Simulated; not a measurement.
LiH2N: do the settings matter for the field gradients?

This input was run with an electronic-structure code:

```yaml
crystal:
  lattice:
    - [-2.52155, 2.52155, 5.1131]
    - [2.52155, -2.52155, 5.1131]
    - [2.52155, 2.52155, -5.1131]
  atoms:
    - { symbol: Li, position: [0.49452814, -0.00547186, 0.5] }
    - { symbol: Li, position: [1.00547186, 0.50547186, 0.5] }
    - { symbol: Li, position: [0.0, 0.0, 0.0] }
    - { symbol: Li, position: [0.25, 0.75, 0.5] }
    - { symbol: H, position: [0.5368056952, 0.4670400293, 0.2511720258] }
    - { symbol: H, position: [0.5329599707, 0.7841319965, 0.0697656659] }
    - { symbol: H, position: [0.2158680035, 0.2856336694, 0.7488279742] }
    - { symbol: H, position: [0.7143663306, 0.4631943048, 0.9302343341] }
    - { symbol: H, position: [0.6858753869, 0.5768315103, 0.6504325145] }
    - { symbol: H, position: [0.4231684897, 0.0736010042, 0.1090438766] }
    - { symbol: H, position: [0.9263989958, 0.0354428723, 0.3495674855] }
    - { symbol: H, position: [0.9645571277, 0.3141246131, 0.8909561234] }
    - { symbol: "N", position: [0.6369087948, 0.6561855928, 0.5239030292] }
    - { symbol: "N", position: [0.3438144072, 0.8677174365, 0.980723202] }
    - { symbol: "N", position: [0.1322825635, 0.1130057655, 0.4760969708] }
    - { symbol: "N", position: [0.8869942345, 0.3630912052, 0.019276798] }
kpoints:
  mp_grid: { grid: [8, 8, 8] }
scf:
  occupations: { method: fermi_dirac, width: 0.02 }
  max_iter: 75
hamiltonian:
  xc: pbe
  pseudopotentials: { kind: paw }
output:
  forces: true
  stress: true
  populations: true
  efg:
    quadrupole_moments_barn: { Li: -0.0401, H: 0.00285783, "N": 0.02044 }
    contact_densities: true
basis:
  ecutrho_ratio: 1
```

It converged. Of its output the block on the nuclei alone is shown, without the SCF iterations, energies, forces and stress (one atom of each set):

```
--- PAW observables at the nuclei: V_zz in 10²¹ V/m², potentials from the cell's mean, atoms counted from 1 ---
  atom   1  Li V_zz =    -0.291058   η = 0.6194   by run symmetry: allowed   C_q = +0.2822 MHz
            electrostatic potential = -163.769939 V   contact ρ = 94.638435 e/Å³
  atom   3  Li V_zz =    +0.306535   η = 0.0000   by run symmetry: allowed   C_q = -0.2972 MHz
            electrostatic potential = -163.996199 V   contact ρ = 94.673166 e/Å³
  atom   4  Li V_zz =    -0.127216   η = 0.0000   by run symmetry: allowed   C_q = +0.1234 MHz
            electrostatic potential = -163.620991 V   contact ρ = 94.608293 e/Å³
  atom   5  H  V_zz =    +3.724312   η = 0.0890   by run symmetry: allowed   C_q = +0.2574 MHz
            electrostatic potential = -34.643361 V   contact ρ = 3.206935 e/Å³
  atom   9  H  V_zz =    +3.668271   η = 0.1053   by run symmetry: allowed   C_q = +0.2535 MHz
            electrostatic potential = -34.666902 V   contact ρ = 3.182327 e/Å³
  atom  13  N  V_zz =    -5.920397   η = 0.8216   by run symmetry: allowed   C_q = -2.9261 MHz
            electrostatic potential = -509.002481 V   contact ρ = 1412.494467 e/Å³
```

Q: Can these gradients be trusted, and how do they compare with a run on standard settings?

A: No. Against the standard input the change is `basis.ecutrho_ratio`: not typed → 1; `scf.max_iter`: not typed → 75. A site carries the number of its first atom; V_zz in 10²¹ V/m².

```json
{"site": "Li1", "atom": "1", "V_zz standard": "0.11", "η standard": "0.88", "V_zz here": "-0.29", "η here": "0.62"}
{"site": "Li3", "atom": "3", "V_zz standard": "0.16", "η standard": "0.00", "V_zz here": "0.31", "η here": "0.00"}
{"site": "Li4", "atom": "4", "V_zz standard": "-0.10", "η standard": "0.00", "V_zz here": "-0.13", "η here": "0.00"}
{"site": "H5", "atom": "5", "V_zz standard": "3.71", "η standard": "0.10", "V_zz here": "3.72", "η here": "0.09"}
{"site": "H9", "atom": "9", "V_zz standard": "3.65", "η standard": "0.11", "V_zz here": "3.67", "η here": "0.11"}
{"site": "N", "atom": "13", "V_zz standard": "-6.98", "η standard": "0.86", "V_zz here": "-5.92", "η here": "0.82"}
```

The largest change of V_zz along a kept axis is on N, from -6.98 to -5.92. In per cent, |V_zz| changes by 0 to +1 on H, -15 on N (all sites that start above 0.5). On Li1 the largest principal value lies along another axis in the second run, so the two V_zz can't be compared directly. New warnings: cutoff below recommended. The changed input holds a density cutoff far too low, so its numbers aren't properties of the crystal.

On the reference run: With these PAW files V_zz is typically within 2 to 3 % of all-electron values, but misses above 10 % occur on Li.

Time and hardware: of two timed runs behind this (inputs of 16 atoms), the shorter took 40 s of wall time and the longer 2.6 min, on one thread of AMD EPYC 7R43 (Zen 3). Launch command: `dft run input.yaml --threads 1 --pin off --max-ram 2560MiB --backend cpu --events-out ev --progress --plain --runs-dir out`. The hosts were shared with other jobs. The program was a development build.
